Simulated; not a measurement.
# Ca2Si: the band gap up the ladder of functionals

An exercise on one series of results from a longer session: the logs are not shown, and one member is left open.

Code: an electronic-structure code. PAW datasets, plane waves. The values are computed, spin-unpolarised, and not measurements.

## The structure to begin with

The cell was relaxed beforehand with r2SCAN.

Space group Pnma (No. 62), orthorhombic; conventional cell a = 7.616 Å, b = 4.814 Å, c = 9.012 Å, 27.54 Å³ an atom. Around Ca lie 4 Si at 2.98–3.06 Å; around Ca lie 5 Si at 3.10–3.56 Å and 2 Ca at 3.54 Å; around Si lie 9 Ca at 2.98–3.56 Å.

As a file:

```xyz
12
Lattice="7.6158 0.0000 0.0000 0.0000 4.8144 0.0000 0.0000 0.0000 9.0121" Properties=species:S:1:pos:R:3 pbc="T T T"
Ca    2.6367    3.6108    0.6749
Ca    4.9791    1.2036    8.3372
Ca    6.4446    3.6108    3.8311
Ca    1.1712    1.2036    5.1810
Ca    0.1466    1.2036    1.6001
Ca    7.4693    3.6108    7.4120
Ca    3.9545    1.2036    2.9059
Ca    3.6614    3.6108    6.1062
Si    5.7365    1.2036    5.4460
Si    1.8793    3.6108    3.5661
Si    1.9286    1.2036    8.0722
Si    5.6872    3.6108    0.9399
```

The first run:

Contents of input.yaml:

```yaml
crystal:
  lattice:
    - [7.6158220178, 0.0, 0.0]
    - [0.0, 4.8144167202, 0.0]
    - [0.0, 0.0, 9.0120938475]
  atoms:
    - { symbol: Ca, position: [0.3462153018, 0.75, 0.0748892838] }
    - { symbol: Ca, position: [0.6537846982, 0.25, 0.9251107162] }
    - { symbol: Ca, position: [0.8462153018, 0.75, 0.4251107162] }
    - { symbol: Ca, position: [0.1537846982, 0.25, 0.5748892838] }
    - { symbol: Ca, position: [0.0192441599, 0.25, 0.1775523644] }
    - { symbol: Ca, position: [0.9807558401, 0.75, 0.8224476356] }
    - { symbol: Ca, position: [0.5192441599, 0.25, 0.3224476356] }
    - { symbol: Ca, position: [0.4807558401, 0.75, 0.6775523644] }
    - { symbol: Si, position: [0.7532397364, 0.25, 0.6042968384] }
    - { symbol: Si, position: [0.2467602636, 0.75, 0.3957031616] }
    - { symbol: Si, position: [0.2532397364, 0.25, 0.8957031616] }
    - { symbol: Si, position: [0.7467602636, 0.75, 0.1042968384] }
kpoints:
  mp_grid: { grid: [4, 6, 4] }
  band_path:
    path:
      - [[0.0, 0.0, 0.0], [0.5, 4.106408845134e-36, 6.383487584918e-35], [0.5, 0.5, -1.449619081362e-34], [2.203421727417e-53, 0.5, -2.087967839854e-34], [0.0, 0.0, 0.0], [6.024017543804e-52, 1.078121185122e-50, 0.5], [0.5, 4.106408845134e-36, 0.5], [0.5, 0.5, 0.5], [6.024017543804e-52, 0.5, 0.5], [6.024017543804e-52, 1.078121185122e-50, 0.5]]
      - [[0.5, 4.106408845134e-36, 6.383487584918e-35], [0.5, 4.106408845134e-36, 0.5]]
      - [[2.203421727417e-53, 0.5, -2.087967839854e-34], [6.024017543804e-52, 0.5, 0.5]]
      - [[0.5, 0.5, -1.449619081362e-34], [0.5, 0.5, 0.5]]
    npoints: 10
hamiltonian:
  xc: pbe
scf:
  occupations: { method: fermi_dirac, width: 0.02 }
  n_extra_bands: 7
output:
  forces: true
  stress: true
  eigenvalues: true
```

Steps of the session up to this table: PBE bands along the symmetry lines; Single point with r2SCAN; HSE06; PBE0.

One of the session's tables, all rows but one given; the rest of the session is left out.

```
 level  gap (eV)
   PBE      0.30
r2SCAN      0.53
 HSE06      0.71
  PBE0         ?
```

Q: Estimate the row for PBE0 from the others.

As computed: gap (eV): 1.33. In the column «gap (eV)» it is the highest.

Meshes: PBE 4×6×4, r2SCAN 4×6×4, HSE06 2×4×2, PBE0 2×4×2

PBE gives the least gap, 0.30 eV, and PBE0 the largest, 1.33 eV. PBE reaches 42 % of the HSE06 value, and r2SCAN 75 %. PBE0 lies 0.62 eV above HSE06, which differs from it by screening the long-range exchange.

Caveats from the session: Warnings in the runs' records: stress scf threshold loose, stress exchange threshold loose.

Wall times with 12 atoms in the input: r2SCAN single point, 7.5 s; PBE band structure, 7.9 s; HSE06 single point, 96 s; PBE0 single point, 1.7 min. They ran on one NVIDIA H100 GPU, with 2 threads of AMD EPYC 7R13 (Zen 3). Each time covers all that its run computed. The hosts were shared with other jobs. The program was a development build.
